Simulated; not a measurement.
# ScCu: pressure against volume

ScCu, Pm-3m, a = 3.259 Å. The structure is a COD entry; whether it is the stable form wasn't checked. The program: PBE, PAW, 420 eV, Γ-centred 14×14×14 mesh on 2 atoms, Gaussian smearing 0.10 eV; no spin polarisation. Symmetry fixes shape and atoms, so the cell is only scaled; pressure is positive in compression.

```tsv
V (Å³/atom)	P (GPa)
15.226	14.84
15.745	10.21
16.264	?
16.783	2.88
17.302	0.00
17.821	-2.47
18.340	-4.57
19.032	-6.91
```

Question: Take V0 = 17.302 Å³/atom, fit the third-order Birch–Murnaghan form to the other rows, and predict the missing pressure.

Answer: With the Eulerian strain f = ½[(V0/V)^(2/3) − 1] and y = P/[3f(1 + 2f)^(5/2)], the form is the line y = B0 + 1.5 B0 (B0′ − 4) f. Rows (f, y): 0.04447, 89.9; 0.03244, 89.7; 0.01026, 88.9; -0.00976, 88.6; -0.01905, 88.1; -0.03078, 87.7. Means f = 0.004597, y = 88.817; Σ(Δf)² = 0.004414, ΣΔfΔy = 0.1278; the slope is their ratio. y = 88.68 + 28.96 f GPa, so B0 = 88.7 GPa and B0′ = 4 + 2 × (28.96)/(3 × 88.68) = 4.22. At V = 16.264, f = 0.02105, y = 89.29 and P = 6.25 GPa. The run gave 6.26 GPa, so the fit is 0.01 GPa too low, within twice the rms miss on the fitted rows (0.006 GPa).

Wall times with 2 atoms in the input, where recorded: PBE single point (7 runs), 4.2 to 6.3 s each; PBE cell relaxation, 23 s. They ran on one thread of Arm Neoverse V1. This isn't a like-for-like benchmark. The hosts were shared, and the program was a development build.
